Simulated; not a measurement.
Input and command of a calculation (plane waves; scalar-relativistic PAW potentials unless the input names others):

```yaml
crystal:
  lattice:
    - [3.8679403281, -6.23e-08, -0.0006943443]
    - [-6.23e-08, 3.8679403281, -0.0006943443]
    - [-1.9344395503, -1.9344395503, 2.6165083362]
  atoms:
    - { symbol: Co, position: [0.0, 0.0, 0.0] }
    - { symbol: Si, position: [0.2498544829, 0.7501455171, 0.5] }
    - { symbol: Si, position: [0.7501455171, 0.2498544829, 0.5] }
basis:
  ecutwfc: 420
  ecutrho_ratio: 1
kpoints:
  mp_grid: { grid: [9, 9, 13] }
hamiltonian:
  xc: pbe
scf:
  occupations: { method: gaussian, width: 0.1 }
  max_iter: 60
output:
  forces: true
  eigenvalues: true
  stress: true
```

```bash
dft run input.yaml --threads 4 --pin off --max-ram 8192MiB --backend cpu --events-out ev --progress --plain --runs-dir out
```

Abridged log:
```
Basis set: ecut = 420 eV, 757 PW (Γ), exchange–correlation on 40×40×40 points (8 copies of the dense FFT grid, shifted against one another)
Bands: 17, of which v1, the nominal top of the filled ones, is band 13 counted from 1 (12 counted from 0)
Symmetry: 4 space group operations
k-points: 295 of 1053
SCF iter   1: F=—  HF=-6400.353082 eV  |F-HF|=—  |Δ(HF+E_count)|=         —  Δρ=2.45e-2  dr2=1.51e-1  ethr=1.77e-3  ⟨swp⟩=5.2  Hψ=25893  notcnv=0
SCF iter   2: F=—  HF=-6400.379559 eV  |F-HF|=—  |Δ(HF+E_count)|=   2.65e-2  Δρ=3.82e-2  dr2=3.52e-1  ethr=6.03e-4  ⟨swp⟩=2.9  Hψ=12007  notcnv=0  defer=85  recentre
SCF iter   3: F=—  HF=-6400.341483 eV  |F-HF|=—  |Δ(HF+E_count)|=   3.81e-2  Δρ=4.41e-3  dr2=5.48e-3  ethr=6.03e-4  ⟨swp⟩=2.1  Hψ=7882  notcnv=0  defer=85
SCF iter   4: F=—  HF=-6400.341074 eV  |F-HF|=—  |Δ(HF+E_count)|=   4.09e-4  Δρ=6.16e-4  dr2=1.02e-4  ethr=2.19e-5  ⟨swp⟩=1.2  Hψ=6918  notcnv=0  defer=85
SCF iter   5: F=—  HF=-6400.341068 eV  |F-HF|=—  |Δ(HF+E_count)|=   5.77e-6  Δρ=1.15e-4  dr2=3.36e-6  ethr=4.07e-7  ⟨swp⟩=2.1  Hψ=5993  notcnv=0  defer=85
SCF iter   6: F=—  HF=-6400.341852 eV  |F-HF|=—  |Δ(HF+E_count)|=   7.84e-4  Δρ=2.91e-5  dr2=1.96e-7  ethr=1.34e-8  ⟨swp⟩=2.0  Hψ=8691  notcnv=0  defer=80
SCF iter   7: F=-6400.341852 eV  HF=-6400.341852 eV  |F-HF|=1.25e-8  |Δ(HF+E_count)|=   3.39e-8  Δρ=1.56e-5  dr2=4.82e-8  ethr=4.00e-10  ⟨swp⟩=6.4  Hψ=22621  notcnv=0
SCF 1 converged in 7 iterations: F = -6400.341852 eV  dr2 = 4.82e-8
SCF converged after 7 iterations
Free energy (F): -6400.341852 eV
Harris-Foulkes:  -6400.341852 eV  (|F-HF|=1.25e-8)
Internal energy: -6400.336207 eV  (E = F + TS)
E sigma→0 (E₀):  -6400.339029 eV
Entropy (-TS):   -0.005644 eV (-1.881 meV/atom)
Fermi energy:    12.577391 eV
--- Forces (eV/Å), atoms counted from 1 ---
  atom   1  Co     0.00000000     0.00000000     0.00000000
  atom   2  Si    -0.00706533     0.00706533     0.00000000
  atom   3  Si     0.00706533    -0.00706533     0.00000000
--- Stress (GPa, compression-positive) ---
       12.901254      -0.075907      -0.008259
       -0.075907      12.901254      -0.008259
       -0.008259      -0.008259      18.761092
  P = ⅓ Tr σ = 14.8545 GPa (148.545 kbar)
```

Problem. What is wrong with this input?

Solution. The fault is a density cutoff too low for products of the waves, which reach up to 4 times the waves' cutoff (basis.ecutrho_ratio: not typed → 1, the first being the value of the sound run). Setting it back cures it. The log, from which this was withheld above, says: «Warning: basis.ecutrho_ratio = 1 (ecutrho = 420 eV) is below the records' recommended 1680 eV» «settings of this run that can trade accuracy for cost: basis.ecutrho_ratio < 4. Do not mix this run's numbers with those of runs without the same settings; the input reference describes each key» The run converged all the same, with an energy at zero smearing 396 meV/atom below the reference's, pressure 14.85 GPa, largest force 0.010 eV/Å, no gap on the mesh, so convergence alone doesn't show that an input is right. A reference run from the same start on usual settings converged with pressure -2.71 GPa, largest force 0.010 eV/Å, no gap on the mesh.

The run took 4.7 s on 4 threads of Arm Neoverse V2 (shared host), peak memory 0.49 GiB.